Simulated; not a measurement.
InGaP2: the effect of functional

The system is InGaP2.

```
In Ga P
1.0
     1.99997    1.15468    6.54468
    -1.99997    1.15468    6.54468
     0.00000   -2.30937    6.54468
In Ga P
1 1 2
Cartesian
  0.0000 0.0000 9.8122
  0.0000 0.0000 19.6297
  0.0000 0.0000 7.2654
  0.0000 0.0000 17.2863
```

The cell comes from a database or a generator and needn't be the stable form of this composition.

The cell isn't the ideal one: volume scaled by 0.96.

Alike in all runs:

| Quantity | Value |
| --- | --- |
| Program | unnamed code |
| Task | single point |
| Potentials or basis | built-in PAW |
| k mesh | 8 × 8 × 8 |
| Occupations | fermi-dirac, width 0.05 eV |
| Spin | no spin polarisation |

Problem. One run gave: gap on the mesh 1.18 eV; pressure 1.1 GPa; largest force 0.10 eV/Å. Which functional did it use?
A. r2SCAN
B. PBEsol
C. LDA

Solution. A.

```csv
functional,cutoff,gap on the mesh (eV),pressure (GPa),largest force (eV/Å)
LDA,420 eV (not typed: the program's choice for these potentials),0.58,-1.8,0.07
PBEsol,420 eV (not typed: the program's choice for these potentials),0.70,0.2,0.10
r2SCAN,500 eV (not typed: the program's choice for these potentials),1.18,1.1,0.10
```

Caveats: spin-orbit coupling is left out, which moves the levels of the heavy elements; the PAW data sets come from PBE, with cores solved anew for the run's functional, which leaves a small shift of forces and pressure.

A k mesh can miss the band edges.

Runs at the PBE level aren't shown here.

Wall-clock times with 4 atoms in the input: PBEsol single point, 7.2 s; LDA single point, 10 s; r2SCAN single point, 22 s. They ran on one thread of Intel Xeon at 2.3 GHz. Launch command: `dft run input.yaml --threads 1 --pin off --max-ram 3584MiB --backend cpu --events-out ev --progress --plain --runs-dir out`. This isn't a like-for-like benchmark. The hosts were shared, so the times are rough. The program was a development build.
